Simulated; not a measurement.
MnBr2 under changes of volume

One of the cells (26.075 Å³/atom); the others are scaled copies at fixed shape and fractional positions:

```xyz
3
Lattice="3.8200 0.0000 0.0000 -1.9100 3.3082 0.0000 0.0000 0.0000 6.1900" Properties=species:S:1:pos:R:3 pbc="T T T"
Br    1.9100    1.1027    4.6425
Br    0.0000    2.2055    1.5475
Mn    0.0000    0.0000    0.0000
```

- Program: an electronic-structure code
- Functional: PBE
- Potentials or basis: built-in PAW
- Cutoff: 420 eV (not typed: the program's choice for these potentials)
- k mesh: 8 × 8 × 5
- Occupations: fermi-dirac, width 0.05 eV
- Spin: collinear spin, ferromagnetic start
- Starting moments: [0.0, 0.0, 4.0] μB

| volume (Å³/atom) | energy over the lowest point (meV/atom) | pressure (GPa) | gap on the mesh (eV) | largest force (eV/Å) |
| --- | --- | --- | --- | --- |
| 24.511 | ? | ? | ? | ? |
| 25.032 | 16.70 | 3.3 | 1.28 | 0.010 |
| 25.554 | 7.89 | 2.2 | 1.36 | 0.110 |
| 26.075 | 2.43 | 1.2 | 1.43 | 0.221 |
| 26.597 | 0.00 | 0.3 | 1.50 | 0.324 |
| 27.118 | 0.28 | -0.5 | 1.57 | 0.419 |
| 27.640 | 3.00 | -1.2 | 1.63 | 0.508 |

Q: What does the run at 24.511 Å³/atom give?

A: Energy over the lowest point 29.27 meV/atom; pressure 4.5 GPa; gap on the mesh 1.19 eV; largest force 0.140 eV/Å.

Worked out: A Birch-Murnaghan fit of order 3 (a polynomial in V^(-2/3)) to the other rows has its minimum at 26.80 Å³/atom with B0 = V·E''(V) = 41 GPa and B' = 4.4 at fixed shape and positions, which overstates the stiffness. It gives 29.23 meV/atom at 24.511 Å³/atom, against the run's 29.27, and -dE/dV = 4.5 GPa, against 4.5. A straight line through the other rows of the gap, of slope 3.53 eV per unit of ln V, extrapolates to 1.21 eV, against the run's 1.19.

Energies are extrapolated to zero smearing.

Caveats: odd divisions of the mesh miss points on the zone boundary, where band edges often lie, so the gap on the mesh can be too wide; the cell's inner coordinates are idealised or old, which leaves forces on the atoms; this functional lacks dispersion, which binds the layers, so the pressure and a relaxed spacing across them are unreliable.

A mesh can miss the band edges. Spin-orbit coupling on Br is left out.

Cost: 7 timed runs behind this (PBE single point; inputs of 3 atoms) took 5.8 to 7.1 s of wall time each (median 6.9 s), on 2 threads of Arm Neoverse V1. Launch command: `dft run input.yaml --threads 2 --pin off --max-ram 5120MiB --backend cpu --events-out ev --progress --plain --runs-dir out`. The hosts were shared, so the times are rough. The program was a development build.
